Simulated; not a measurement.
Input and output of a single-point calculation on LaNbO4 (I4_1/a) from a database of computed structures (a plane-wave code, r2SCAN). The cell was relaxed beforehand with r2SCAN.

Input file:
```yaml
crystal:
  lattice:
    - [-2.7031267676, 2.7031267676, 5.8122427459]
    - [2.7031267676, -2.7031267676, 5.8122427459]
    - [2.7031267676, 2.7031267676, -5.8122427459]
  atoms:
    - { symbol: La, position: [0.0, 0.0, 0.0] }
    - { symbol: La, position: [0.75, 0.25, 0.5] }
    - { symbol: Nb, position: [0.5, 0.5, 0.0] }
    - { symbol: Nb, position: [0.25, 0.75, 0.5] }
    - { symbol: O, position: [0.6573453681, 0.5750246112, 0.4042432307] }
    - { symbol: O, position: [0.3250246112, 0.4207813804, 0.417679243] }
    - { symbol: O, position: [1.0031021374, 0.9073453681, 0.582320757] }
    - { symbol: O, position: [0.1707813804, 0.2531021374, 0.5957567693] }
    - { symbol: O, position: [0.5792186196, -0.0031021374, 0.9042432307] }
    - { symbol: O, position: [0.7468978626, 0.3426546319, 0.917679243] }
    - { symbol: O, position: [0.4249753888, 0.8292186196, 0.082320757] }
    - { symbol: O, position: [0.0926546319, 0.6749753888, 0.0957567693] }
kpoints:
  mp_grid: { grid: [6, 6, 6] }
  band_path:
    path:
      - [0.0, 0.0, 0.0]
      - [0.0, 0.0, 0.5]
      - [0.25, 0.25, 0.25]
      - [0.0, 0.5, 0.0]
      - [0.5, 0.5, -0.5]
      - [0.3040736078, 0.6959263922, -0.3040736078]
      - [-0.3040736078, 0.3040736078, 0.3040736078]
      - [-0.1081472156, 0.1081472156, 0.5]
      - [0.5, 0.5, -0.1081472156]
      - [0.375, 0.375, -0.375]
      - [-0.0625, 0.052083, 0.458333]
    npoints: 1
hamiltonian:
  xc: r2scan
scf:
  occupations: { method: fixed }
  n_extra_bands: 7
output:
  forces: true
  stress: true
  eigenvalues: true
  write_density: true
  write_potential: true
  elf: true
  volumetric_format: npy
```

Wall time 6.8 s on 1 × NVIDIA H100 80GB HBM3 with 2 threads of AMD EPYC 7R13 Processor (Zen 3), on a shared host, load about 5.7 per core; peak host memory 1.7 GiB.

Abridged output:
```
scf.n_extra_bands = 7 over 48 filled bands (N_el = 96.0): the run solves 55 bands
Functional definition: r2SCAN
Crystal: 12 atoms, lattice volume = 169.878 Å³
Basis set: ecut = 500 eV, 4301 PW (Γ)
Symmetry: 8 space group operations
Space group: I41/a (ITA 88)
k-points: 36 of 216
SCF 1 converged in 7 iterations: F = -26225.566848 eV  dr2 = 7.21e-8
NSCF: frozen V_eff on 11 k-points
SCF converged after 7 iterations
Free energy (F): -26225.566848 eV
Fermi energy:    8.222493 eV
--- Per-component energies (eV) ---
  E_band       = -454.805404
  E_kinetic    = 2581.851181
  E_local      = -5455.497343
  E_nonlocal   = 798.676851
  E_hartree    = 1899.736488
  E_xc         = -1194.859207
  E_vxc        = -1645.423631
  E_paw        = -18333.271946
  E_vpaw       = -634.973760
  E_vtau       = 101.075103
  E_ewald      = -6521.707724
  E_core_change = -0.503364
--- Forces (eV/Å), atoms counted from 1 ---
  atom   1  La      0.00000      0.00000      0.00000
  atom   2  La      0.00000      0.00000      0.00000
  atom   3  Nb      0.00000      0.00000      0.00000
  atom   4  Nb      0.00000      0.00000      0.00000
  atom   5  O     -0.00022    -0.00021    -0.00009
  atom   6  O       0.00021    -0.00022    -0.00009
  atom   7  O     -0.00021      0.00022    -0.00009
  atom   8  O       0.00022      0.00021    -0.00009
  atom   9  O     -0.00022    -0.00021      0.00009
  atom  10  O       0.00021    -0.00022      0.00009
  atom  11  O     -0.00021      0.00022      0.00009
  atom  12  O       0.00022      0.00021      0.00009
--- Stress (GPa, compression-positive) ---
        0.009172       0.000002       0.000000
       -0.000002       0.009172       0.000000
        0.000000       0.000000       0.010114
  P = ⅓ Tr σ = 0.0095 GPa (0.095 kbar)
```

The file bands.tsv (bands near the Fermi energy, numbered from 0, rounded):
```tsv
# k_distance	band_43	band_44	band_45	band_46	band_47	band_48	band_49	band_50	band_51
# fermi_ev = 8.222493
# [0, 0, 0] at k_distance = 0.000000
# [0, 0, 0.5] at k_distance = 0.821804
# [0.25, 0.25, 0.25] at k_distance = 1.092061
# [0, 0.5, 0] at k_distance = 1.673164
# [0.5, 0.5, -0.5] at k_distance = 2.314039
# [0.3040736078, 0.6959263922, -0.3040736078] at k_distance = 2.769453
# [-0.3040736078, 0.3040736078, 0.3040736078] at k_distance = 3.365561
# [-0.1081472156, 0.1081472156, 0.5] at k_distance = 3.820975
# [0.5, 0.5, -0.1081472156] at k_distance = 4.417084
# [0.375, 0.375, -0.375] at k_distance = 5.075160
# [-0.0625, 0.052083, 0.458333] at k_distance = 5.931003
# levels_relative_to = fermi_ev
0.000	-0.850	-0.537	-0.440	-0.029	-0.029	4.965	5.038	5.208	5.259
0.822	-0.831	-0.505	-0.505	-0.331	-0.331	4.699	4.699	5.205	5.205
1.092	-0.964	-0.424	-0.424	-0.370	-0.370	4.709	4.709	5.211	5.211
1.673	-0.659	-0.483	-0.457	-0.242	-0.095	4.998	5.011	5.149	5.257
2.314	-0.609	-0.448	-0.448	-0.001	-0.001	4.756	4.756	5.227	5.227
2.769	-0.625	-0.579	-0.422	-0.187	0.001	4.933	5.026	5.159	5.211
3.366	-0.625	-0.579	-0.422	-0.187	0.001	4.933	5.026	5.159	5.211
3.821	-0.867	-0.495	-0.454	-0.282	-0.255	4.699	4.835	5.168	5.172
4.417	-0.867	-0.495	-0.454	-0.282	-0.255	4.699	4.835	5.168	5.172
5.075	-0.519	-0.519	-0.493	0.000	0.000	4.782	4.797	5.198	5.268
5.931	-0.758	-0.515	-0.503	-0.350	-0.201	4.672	4.757	5.204	5.222
```
In order the rows are Γ, X, P, N, M, S, S₀, R, G, Γ–M (0.75), (-0.062, 0.052, 0.458).

Planar averages along the third cell vector, from rho_z.tsv and v_z.tsv (valence density with its augmentation; electrostatic potential energy of an electron, of which only differences have a meaning):
```tsv
z (Å)	ρ (e/Å³)	v_es (eV)
0.00	0.759	1.80
0.26	0.748	2.05
0.39	0.733	2.37
0.64	0.676	3.34
0.90	0.581	4.53
1.16	0.465	6.01
1.29	0.411	6.76
1.55	0.332	8.04
1.80	0.315	8.36
1.93	0.332	8.04
2.19	0.411	6.76
2.45	0.524	5.24
2.71	0.633	3.91
2.83	0.676	3.34
3.09	0.733	2.37
3.35	0.757	1.86
3.48	0.759	1.80
3.74	0.748	2.05
3.99	0.710	2.82
4.12	0.676	3.34
4.38	0.581	4.53
4.64	0.465	6.01
4.90	0.365	7.47
5.02	0.332	8.04
5.28	0.315	8.36
5.54	0.365	7.47
5.67	0.411	6.76
5.93	0.524	5.24
6.18	0.633	3.91
6.44	0.710	2.82
6.57	0.733	2.37
6.83	0.757	1.86
```

r2SCAN gives an indirect gap of 4.67 eV, from S to k = (-0.062, 0.052, 0.458); the least direct gap is 4.76 eV at M. The mean stress is close to zero (0.01 GPa).

The values are computed, spin-unpolarised, and not measurements.

Spin-orbit coupling is left out.
